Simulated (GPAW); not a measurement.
The system is ZnS (Wurtzite-2H).

```
CELL_PARAMETERS angstrom
3.81100 0.00000 0.00000
-1.90550 3.30042 0.00000
0.00000 0.00000 6.23400
ATOMIC_POSITIONS crystal
Zn 0.66667 0.33333 0.50000
Zn 0.33333 0.66667 0.00000
S 0.66667 0.33333 0.88500
S 0.33333 0.66667 0.38500
```

| Item | Value |
| --- | --- |
| Program | GPAW 26.7.0 |
| Task | relaxation of cell and atoms |
| Functional | revPBE |
| Potentials or basis | the program's PAW data sets (release 1.2.1) made for this functional |
| Cutoff | 600 eV |
| Basis | pw |
| k mesh | 8 × 8 × 5 |
| Occupations | fermi-dirac, width 0.05 eV |
| Spin | no spin polarisation |

At the start: pressure 4.5 GPa; volume 19.60 Å³/atom.

Task: Where does the relaxation end?

Result: Over 25 steps the energy falls by 21.1 meV/atom and the volume is 20.78 Å³/atom (+6.0 %); space group P6_3mc (No. 186, to 0.05 Å).

The path:
```csv
step,energy change (eV),largest force (eV/Å),pressure (GPa),volume (Å³)
1,0.0000,0.3371,4.46,78.41
2,-0.0135,0.2976,4.09,78.73
3,-0.0355,0.2224,3.40,79.35
4,-0.0583,0.1206,2.51,80.24
5,-0.0747,0.0068,1.50,81.33
6,-0.0808,0.0941,0.47,82.58
7,-0.0810,0.0907,0.46,82.58
8,-0.0813,0.0842,0.44,82.60
9,-0.0817,0.0747,0.42,82.63
10,-0.0822,0.0628,0.39,82.67
11,-0.0827,0.0488,0.35,82.71
12,-0.0832,0.0335,0.31,82.76
13,-0.0836,0.0175,0.26,82.82
14,-0.0839,0.0001,0.20,82.90
15,-0.0841,0.0177,0.13,82.99
16,-0.0841,0.0327,0.05,83.09
17,-0.0841,0.0324,0.05,83.09
18,-0.0841,0.0317,0.05,83.10
19,-0.0841,0.0307,0.05,83.10
20,-0.0842,0.0292,0.05,83.10
21,-0.0842,0.0275,0.04,83.10
22,-0.0842,0.0255,0.04,83.10
23,-0.0842,0.0232,0.04,83.11
24,-0.0843,0.0204,0.04,83.11
25,-0.0843,0.0170,0.03,83.11
```

Final structure:
```yaml
crystal:
  lattice:
    - [3.88687, 0.00000, 0.00000]
    - [-1.94343, 3.36612, 0.00000]
    - [0.00000, 0.00000, 6.35255]
  atoms:
    - { symbol: Zn, position: [0.66667, 0.33333, 0.50463] }
    - { symbol: Zn, position: [0.33333, 0.66667, 0.00463] }
    - { symbol: S, position: [0.66667, 0.33333, 0.88037] }
    - { symbol: S, position: [0.33333, 0.66667, 0.38037] }
```

Caveat: the real-space grid changes only in steps as the cell moves.

Run time: the revPBE cell relaxation behind this (4 atoms in its input) took 20 min (wall time) on one thread of Arm Neoverse V2. The host was shared with other jobs.
